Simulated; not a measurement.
This script for a calculation of the elastic constants of PbSe, space group Pm-3m with the program, Python API holds a mistake.

The script, `elastic_pbse.py`:
```python
'''Stiffness tensor and moduli of PbSe.'''

import dft as az
import numpy as np

lattice = az.Lattice.of(
    [3.784322, 0.0, 0.0],
    [0.0, 3.784322, 0.0],
    [0.0, 0.0, 3.784322],
)
sites = [
    ('Pb', [0.0, 0.0, 0.0]),
    ('Se', [0.5, 0.5, 0.5]),
]
xtal = az.Crystal(lattice=lattice)
for symbol, position in sites:
    xtal = xtal.atom(symbol, position)

base = xtal.calculation()
base = base.functional('LDA')
base = base.occupations('Fixed')
base = base.basis(35 * az.Ry)
base = base.pseudopotentials('paw')
base = base.kpoints(6, 6, 6)
outcome = base.elastic('clamped_ion').run(threads=1, pin='off')
elastic = outcome.elastic

print(np.array2string(np.round(elastic.c_gpa, 1) + 0.0, suppress_small=True))
print('Voigt stress of the unstrained cell (GPa, tension positive):', np.round(elastic.sigma0_gpa, 3) + 0.0)
print('smallest eigenvalue of C:', round(elastic.stability.min_eigenvalue_gpa, 1), 'GPa; tensor positive definite:', elastic.stability.min_eigenvalue_gpa > 0)
# averaged moduli need a positive definite tensor
if elastic.stability.min_eigenvalue_gpa > 0:
    for name, value in elastic.moduli.to_plain().items():
        print(f'{name:14s} {value:9.3f}')
```

Running `python elastic_pbse.py` prints:
```text
RunWarning: iter 1: σ=0 fill of 15 bands saw a band overlap (occupied 9.3482 eV > unoccupied 8.5021 eV) — on an unconverged iterate often a transient of an unconverged empty band; one that stands at the close is told there (band_overlap_at_count); if the run fails to converge, the spectrum is likely genuinely metallic at σ=0 — use a smearing of finite width or the tetrahedron method (which not every kind of run takes: see the entry of scf.occupations.method in the input reference), with at [...]
RunWarning: the bands overlap at the fill by count (15 filled at each k-point of a channel): the highest filled level, 9.376965 eV at k-index 10, stands 0.8766 eV over the lowest empty one, 8.500360 eV at k-index 19, so that a fill of the lowest levels lies lower and no gap is reported. A metal, or a carrier in a host's bands, wants a smearing of finite width or the tetrahedron method (`scf.occupations.method`). A defect's level that its images broaden is meant whole, and this fill is then the [...]
[[99.9 17.7 17.7  0.   0.   0. ]
 [17.7 99.9 17.7  0.   0.   0. ]
 [17.7 17.7 99.9  0.   0.   0. ]
 [ 0.   0.   0.   3.8  0.   0. ]
 [ 0.   0.   0.   0.   3.8  0. ]
 [ 0.   0.   0.   0.   0.   3.8]]
Voigt stress of the unstrained cell (GPa, tension positive): [4.057 4.057 4.057 0.    0.    0.   ]
smallest eigenvalue of C: 3.8 GPa; tensor positive definite: True
k_voigt_gpa       45.070
k_reuss_gpa       45.070
k_hill_gpa        45.070
g_voigt_gpa       18.703
g_reuss_gpa        5.937
g_hill_gpa        12.320
youngs_gpa        33.873
poisson            0.375
```
(Warnings from the package without file and line, shortened, repeats left out.)

The script ran to its end, but the result can't be trusted. Why?

The fault: fixed occupations, though the bands overlap at this level of theory. The change:

```diff
--- before
+++ after
@@ -20,3 +20,3 @@
 base = base.functional('LDA')
-base = base.occupations('Fixed')
+base = base.occupations('fermi_dirac', width=0.1)
 base = base.basis(35 * az.Ry)
```

After the fix:

```console
$ python elastic_pbse.py
[[68.9 24.6 24.6  0.   0.   0. ]
 [24.6 68.9 24.6  0.   0.   0. ]
 [24.6 24.6 68.9  0.   0.   0. ]
 [ 0.   0.   0.   6.4  0.   0. ]
 [ 0.   0.   0.   0.   6.4  0. ]
 [ 0.   0.   0.   0.   0.   6.4]]
Voigt stress of the unstrained cell (GPa, tension positive): [4.727 4.727 4.727 0.    0.    0.   ]
smallest eigenvalue of C: 6.4 GPa; tensor positive definite: True
k_voigt_gpa       39.374
k_reuss_gpa       39.374
k_hill_gpa        39.374
g_voigt_gpa       12.663
g_reuss_gpa        8.885
g_hill_gpa        10.774
youngs_gpa        29.620
poisson            0.375
```

Caveats:
- For a metal this k-point mesh is coarse: on a finer one energies can move by several to tens of meV an atom and pressures by half a GPa or more, differences at one mesh by less.
- A positive definite tensor excludes instabilities under uniform strain alone; phonons elsewhere in the zone can still be imaginary.
- The cell stands under -4.7 GPa at these settings.
- Spin-orbit coupling, which matters for elements this heavy, is left out.
- This cell is a computed structure, which may not be the phase found in nature.
- The constants belong to the cell that was strained; where it wasn't relaxed first it may be under stress.
- Run time: 22 s on 1 thread of Arm Neoverse V2 (shared host), peak memory 0.44 GiB.

(A comment or docstring line of the script was reworded after the run, the code is as it ran.)
